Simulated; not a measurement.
Crystal: SrNbO3.

```xyz
5
Lattice="4.0697 0.0000 0.0000 0.0000 4.0697 0.0000 0.0000 0.0000 4.0697" Properties=species:S:1:pos:R:3 pbc="T T T"
Nb    0.0000    0.0000    0.0000
Sr    2.0348    2.0348    2.0348
O     2.0348    0.0000    0.0000
O     0.0000    0.0000    2.0348
O     0.0000    2.0348    0.0000
```

The cell comes from a database or a generator and needn't be the stable form of this composition.

Base run:

- Program: an electronic-structure code
- Functional: PBEsol
- Potentials or basis: built-in PAW
- Cutoff: 420 eV
- Density cutoff: 1680 eV
- k mesh: 7 × 7 × 7
- Occupations: fermi-dirac, width 0.05 eV
- Spin: no spin polarisation

Its results: band gap on the k mesh none (metal or under the smearing width); pressure -6.8 GPa.

The run is repeated on the same cell with these changes: hubbard terms from none to Nb d U = 2 eV; hubbard projectors from none to ortho-atomic (the default). What comes out?

Band gap on the k mesh none (metal or under the smearing width); pressure -6.3 GPa.

Caveats: an odd number of electrons without spin polarisation forces a metal; a magnetic or distorted state may lie lower; the PAW data sets come from PBE, with cores solved anew for the run's functional, which leaves a small shift of forces and pressure; U without spin polarisation on a metal has little footing (some runs).

Not every run made on this cell is shown here.

Time and hardware: of two timed runs behind this (inputs of 5 atoms), the shorter took 7.7 s of wall time and the longer 12 s, on 2 threads of Intel Xeon at 2.5 GHz (Skylake/Cascade Lake). Launch command: `dft run input.yaml --threads 2 --pin off --max-ram 5632MiB --backend cpu --events-out ev --progress --plain --runs-dir out`. The hosts were shared, and the program was a development build.
